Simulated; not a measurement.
Input for the program (plane-wave DFT, PAW):

```yaml
crystal:
  lattice:
    - [0.0, 1.9487029751, 1.9487029751]
    - [1.9487029751, 0.0, 1.9487029751]
    - [1.9487029751, 1.9487029751, 0.0]
  atoms:
    - { symbol: Li, position: [0.0, 0.0, 0.0] }
    - { symbol: F, position: [0.5, 0.5, 0.5] }
basis:
  ecutwfc: 420
kpoints:
  mp_grid: { grid: [10, 10, 10] }
hamiltonian:
  xc: pbe
scf:
  occupations: { method: gaussian, width: 0.02 }
output:
  forces: true
  stress: true
  eigenvalues: true
```

Launched with
```bash
dft run input.yaml --threads 1 --pin off --max-ram 2560MiB --backend cpu --events-out ev --progress --plain --runs-dir out
```

Method: DFT PBE, scalar-relativistic, plane waves, PAW.

Part of what the program printed, abridged:

```
Pseudopotentials: kind: paw
Pseudopotential: Li, paw, valence charge 3, recommended cutoff 420 eV (normal)
Pseudopotential: F, paw, valence charge 7, recommended cutoff 420 eV (normal)
Functional definition: PBE
Crystal: 2 atoms, lattice volume = 14.800 Å³
Basis set: ecut = 420 eV, 283 PW (Γ), exchange–correlation on 40×40×40 points (8 copies of the dense FFT grid, shifted against one another)
Bands: 9, of which v1, the nominal top of the filled ones, is band 5 counted from 1 (4 counted from 0)
Symmetry: 48 space group operations
Space group: Fm-3m (ITA 225), of the structure as read, at distance tolerance 2.5e-5 Å
k-points: 47 of 1000
Initial density: superposition of atomic densities (neutral atoms: chi_scale 0, normalization atom), corrected by the library's trained network
Initial wavefunctions: pseudopotential atomic-orbital guess
Functional: x = pbe(κ = 0.804, μ = 0.21951497), c = pbe(β = 0.06672455)
SCF iter   1: F=—  HF=-1016.106533 eV  |F-HF|=—  |Δ(HF+E_count)|=         —  Δρ=5.67e-4  dr2=8.65e-6  ethr=1.77e-3  ⟨swp⟩=5.7  Hψ=2635  notcnv=0
SCF iter   2: F=—  HF=-1016.106604 eV  |F-HF|=—  |Δ(HF+E_count)|=   7.13e-5  Δρ=5.24e-4  dr2=2.20e-5  ethr=8.65e-8  ⟨swp⟩=2.1  Hψ=1003  notcnv=0
SCF iter   3: F=—  HF=-1016.106629 eV  |F-HF|=—  |Δ(HF+E_count)|=   2.47e-5  Δρ=2.08e-4  dr2=1.16e-6  ethr=8.65e-8  ⟨swp⟩=2.0  Hψ=599  notcnv=0
SCF iter   4: F=—  HF=-1016.106657 eV  |F-HF|=—  |Δ(HF+E_count)|=   2.89e-5  Δρ=2.62e-4  dr2=5.87e-6  ethr=1.16e-8  ⟨swp⟩=2.0  Hψ=658  notcnv=0  recentre
SCF iter   5: F=—  HF=-1016.106650 eV  |F-HF|=—  |Δ(HF+E_count)|=   6.98e-6  Δρ=1.03e-4  dr2=2.41e-7  ethr=1.16e-8  ⟨swp⟩=2.0  Hψ=611  notcnv=0
SCF iter   6: F=—  HF=-1016.106656 eV  |F-HF|=—  |Δ(HF+E_count)|=   5.30e-6  Δρ=5.14e-5  dr2=1.56e-7  ethr=1.00e-9  ⟨swp⟩=5.0  Hψ=2029  notcnv=0
SCF iter   7: F=-1016.106656 eV  HF=-1016.106656 eV  |F-HF|=2.67e-8  |Δ(HF+E_count)|=   4.54e-7  Δρ=2.28e-5  dr2=4.48e-8  ethr=1.00e-9  ⟨swp⟩=2.0  Hψ=1380  notcnv=0
SCF 1 converged in 7 iterations: F = -1016.106656 eV  dr2 = 4.48e-8
SCF converged after 7 iterations
Free energy (F): -1016.106656 eV
Harris-Foulkes:  -1016.106656 eV  (|F-HF|=2.67e-8)
Internal energy: -1016.106656 eV  (E = F + TS)
E sigma→0 (E₀):  -1016.106656 eV
Fermi energy:    6.860187 eV
--- Per-component energies (eV) ---
  E_band       = -110.137702
  E_kinetic    = 232.067541
  E_local      = -612.319283  (includes V_loc(G=0)·N_el)
  E_nonlocal   = 40.601947
  E_hartree    = 213.556257
  E_xc         = -92.184757
  E_vxc        = -118.296410  (∫ρ·V_xc dr)
  E_paw        = -222.032522  (= ΣΔE_a)
  E_vpaw       = -79.300577  (= ΣTr[D̂ρ^β])
  E_aug_tail   = 0.002115  (compensation charges beyond the density's cutoff)
  E_ewald      = -575.797955
  E_smearing   =  0.000000  (= −TS)
--- Forces (eV/Å), atoms counted from 1 ---
  atom   1  Li     0.00000000     0.00000000     0.00000000
  atom   2  F      0.00000000     0.00000000     0.00000000
--- Stress (GPa, compression-positive) ---
       11.275546       0.000000       0.000000
        0.000000      11.275546       0.000000
        0.000000       0.000000      11.275546
  P = ⅓ Tr σ = 11.2755 GPa (112.755 kbar)
--- Band table (eV; the first three rows and the last of 47) ---
  k-point 0: bands = ["-38.8421", "-18.4062", "1.8483", "1.8483", "1.8483", "11.8720", "27.1349", "27.1349", "27.1349"]
  k-point 1: bands = ["-38.8336", "-18.3617", "1.5289", "1.8214", "1.8214", "12.1601", "24.0974", "25.6827", "25.6827"]
  k-point 2: bands = ["-38.8114", "-18.2418", "0.7604", "1.7534", "1.7534", "12.7728", "21.5568", "24.0721", "24.0721"]
  k-point 46: bands = ["-38.7293", "-17.5907", "-0.8905", "-0.1870", "0.9273", "17.6598", "17.8709", "20.2982", "22.5271"]
```

Self-consistency was reached.

It took 0.81 s on 1 thread of Arm Neoverse V1 (shared host), peak memory 0.24 GiB.